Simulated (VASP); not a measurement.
## SnS2 (Berndtite-2T): relaxation of cell and atoms with BLYP+D3

Crystal: SnS2 (Berndtite-2T).

```xyz
3
Lattice="3.6390 0.0000 0.0000 -1.8195 3.1515 0.0000 0.0000 0.0000 5.8680" Properties=species:S:1:pos:R:3 pbc="T T T"
Sn    0.0000    0.0000    0.0000
S     1.8195    1.0505    4.4010
S     0.0000    2.1010    1.4670
```

```json
{
  "Program": "VASP 6.6.1",
  "Task": "relaxation of cell and atoms",
  "Functional": "BLYP",
  "Dispersion": "D3",
  "Potentials or basis": "VASP PAW PBE potentials, release 64 (Sn_d, S_h)",
  "Cutoff": "980 eV",
  "k mesh": "8 × 8 × 5",
  "Occupations": "fermi-dirac, width 0.1 eV",
  "Spin": "no spin polarisation",
  "Further INCAR settings": "ALGO = Normal; EDIFF = 1e-06; IBRION = 2; EDIFFG = -0.01; NSW = 60; ISIF = 3"
}
```

- Relaxed volume: 24.07 Å³/atom
- Relaxed cell: a = 3.763 Å, b = 3.763 Å, c = 5.886 Å, α = 90.00°, β = 90.00°, γ = 120.00°
- Space group after relaxing (to 0.05 Å): P-3m1 (No. 164)
- Energy gained by relaxing: 34.5 meV/atom
- Ionic steps: 12
- Pressure after relaxing: 0.0 GPa
- Largest force after relaxing: 0.003 eV/Å
- Band gap on the k mesh: 1.17 eV, indirect (least direct gap 1.21 eV)
- Dispersion energy per atom: -0.349 eV

Forces in eV/Å, atoms in the order of the input:
```
Sn   0.000  0.000  0.000
S    0.000  0.000 -0.003
S    0.000  0.000  0.003
```

The path:
| step | energy change (eV) | largest force (eV/Å) | pressure (GPa) | volume (Å³) |
| --- | --- | --- | --- | --- |
| 1 | 0.0000 | 0.5813 | 6.22 | 67.30 |
| 2 | -0.0414 | 0.6178 | -3.64 | 76.13 |
| 3 | -0.0974 | 0.1604 | -0.04 | 72.06 |
| 4 | -0.0974 | 0.1476 | 0.08 | 71.96 |
| 5 | -0.1027 | 0.0361 | 0.07 | 72.15 |
| 6 | -0.1034 | 0.0288 | 0.06 | 72.25 |
| 7 | -0.1034 | 0.0246 | 0.07 | 72.25 |
| 8 | -0.1034 | 0.0211 | 0.06 | 72.24 |
| 9 | -0.1035 | 0.0031 | -0.07 | 72.34 |
| 10 | -0.1035 | 0.0069 | -0.05 | 72.32 |
| 11 | -0.1035 | 0.0061 | -0.02 | 72.29 |
| 12 | -0.1036 | 0.0035 | -0.03 | 72.20 |

Final structure:
```xyz
3
Lattice="3.7634 0.0000 0.0000 -1.8817 3.2592 0.0000 0.0000 0.0000 5.8864" Properties=species:S:1:pos:R:3 pbc="T T T"
Sn    0.0000    0.0000    0.0000
S     1.8817    1.0864    4.4047
S     0.0000    2.1728    1.4817
```

Levels at points of the mesh, in eV from the valence-band top:
```
           k point  band 9  band 10  band 11  band 12  band 13  band 14  band 15  band 16  band 17
(0.00, 0.00, 0.00)   -0.81    -0.81    -0.56    -0.56     0.00     1.21     3.41     5.06     5.06
(0.50, 0.00, 0.00)   -4.00    -2.58    -2.52    -1.03    -0.41     1.42     4.29     5.77     6.08
```

Wall time 14 min on 1 thread of Intel(R) Xeon(R) Platinum 8488C (Sapphire Rapids), with other jobs on the host, peak memory 0.39 GiB.

Caveat: the PAW data sets were made with another functional, which shifts forces and pressure a little; spin-orbit coupling is left out, which moves the levels of the heavy elements; an odd mesh through Γ misses points on the zone boundary, where band edges often lie.
